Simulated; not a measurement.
**MgSe under pressure: fit and missing row**

MgSe, P6_3mc, a = 4.256 Å, c = 6.865 Å. This isn't the usual stable structure of the compound. The program: PBE, PAW, 420 eV, Γ-centred 6×6×4 mesh on 4 atoms, Gaussian smearing 0.02 eV; no spin polarisation. Cell and atoms are relaxed at each pressure, and no other structure is tried, so the rows at high pressure may lie past a change of phase.

| V (Å³/atom) | P (GPa) |
| --- | --- |
| 17.170 | 39.98 |
| 19.603 | 20.00 |
| 22.920 | 9.99 |
| 24.564 | 4.99 |
| ? | 2.00 |
| 26.918 | 0.03 |
| 28.238 | -1.93 |

Problem. Take V0 = 26.918 Å³/atom, count pressures from its P0 = 0.03 GPa, fit the third-order Birch–Murnaghan form to the other rows, and predict the missing volume.

Solution. With the Eulerian strain f = ½[(V0/V)^(2/3) − 1] and y = (P − P0)/[3f(1 + 2f)^(5/2)], the form is the line y = B0 + 1.5 B0 (B0′ − 4) f. Rows (f, y): 0.17476, 36.0; 0.11771, 33.3; 0.05657, 44.9; 0.03145, 45.1; -0.01571, 45.0. Means f = 0.07296, y = 40.860; Σ(Δf)² = 0.02222, ΣΔfΔy = -1.442; the slope is their ratio. y = 45.60 − 64.91 f GPa, so B0 = 45.6 GPa and B0′ = 4 + 2 × (-64.91)/(3 × 45.60) = 3.05. P = 2.00 GPa is met at f = 0.01373 (y = 44.71), so V = V0 (1 + 2f)^(−3/2) = 25.846 Å³/atom. The run gave 25.854 Å³/atom, so the fit is 0.008 Å³/atom too low, within the rms miss on the fitted rows (0.293 Å³/atom).

The mesh isn't the same in all rows (6×6×4, 12×12×6).

Run times: 13 of the runs behind this (inputs of 4 atoms) took 12 to 58 s of wall time each (median 22 s), on one thread of Intel Xeon Platinum 8259CL (Skylake/Cascade Lake). Among them: PBE cell relaxation, 31 s. Launch command: `dft run input.yaml --threads 1 --pin off --max-ram 2560MiB --backend cpu --events-out ev --progress --plain --runs-dir out`. The hosts were shared, so the times are rough. The program was a development build.
